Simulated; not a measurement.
Runs of the program on Pa. Symmetry: I4/mmm, No. 139, tetragonal system. The conventional cell has a = 3.925 Å, b = 3.925 Å, c = 3.238 Å, α = 90.00°, β = 90.00°, γ = 90.00°. Around Pa (site symmetry 4/mmm) lie 10 Pa at 3.21 to 3.24 Å.

| task | level | spin | U | cell | k mesh | cutoff (eV) | hubbard projectors | double counting | points for each segment of the path | gap on the mesh (eV) | pressure (GPa) |
| --- | --- | --- | --- | --- | --- | --- | --- | --- | --- | --- | --- |
| single point | PBE+U | off | Pa f U = 3 eV | as given | 11 × 11 × 11 | 420 | ortho-atomic (the default) | fll (the default) | - | none | 7.5 |
| single point | PBE+U | off | Pa f U = 5 eV | as given | 11 × 11 × 11 | 420 | ortho-atomic (the default) | fll (the default) | - | none | (a) |
| band structure | r2SCAN | SOC, no magnetisation | - | as given | 8 × 8 × 8 | 500 | - | - | 14 | none | -1.3 |
| single point | PBE+U | off | Pa f U = 6 eV | as given | 11 × 11 × 11 | 420 | ortho-atomic (the default) | fll (the default) | - | none | 17.2 |
| single point | PBE+U | off | Pa f U = 4 eV | as given | 11 × 11 × 11 | 420 | ortho-atomic (the default) | fll (the default) | - | none | 10.6 |
| band structure | r2SCAN | off | - | as given | 8 × 8 × 8 | 500 | - | - | 14 | none | -2.0 |
| single point | PBE+U | off | Pa f U = 2 eV | as given | 11 × 11 × 11 | 420 | ortho-atomic (the default) | fll (the default) | - | none | (b) |
| single point | PBE | off | - | as given | 11 × 11 × 11 | 420 | - | - | - | none | -0.9 |
| single point | PBE | off | - | strained by -1 % | 11 × 11 × 11 | 420 | - | - | - | none | -0.9 |

Alike in all rows: potentials or basis built-in PAW; smearing fermi-dirac 0.05 eV.

Fill in the values left out.

(a) 13.8; (b) 4.5.

Caveats: spin-orbit coupling is left out, which moves the levels of the heavy elements (some runs); the magnetic or orbital state may not be the lowest (some runs); U without spin polarisation on a metal has little footing (some runs); the U is typed as a test and isn't derived for this compound (some runs); the PAW data sets come from PBE, with cores solved anew for the run's functional, which leaves a small shift of forces and pressure (some runs).

A k mesh can miss the band edges, and rows without SOC leave out spin-orbit coupling on Pa.

A gap of «none» marks a metal or a gap under the smearing width.

Wall times: PBE single point (2 runs), 1.3 to 2.1 s each; PBE+U single point (5 runs), 4.1 to 4.7 s each; r2SCAN band structure, 4.9 s; r2SCAN band structure with spin-orbit coupling, 21 s. They ran on 2 threads of Arm Neoverse V2. Launch command: `dft run input.yaml --threads 2 --pin off --max-ram 5632MiB --backend cpu --events-out ev --progress --plain --runs-dir out`. Each time covers all that its run computed. The hosts were shared, so the times are rough. The program was a development build.
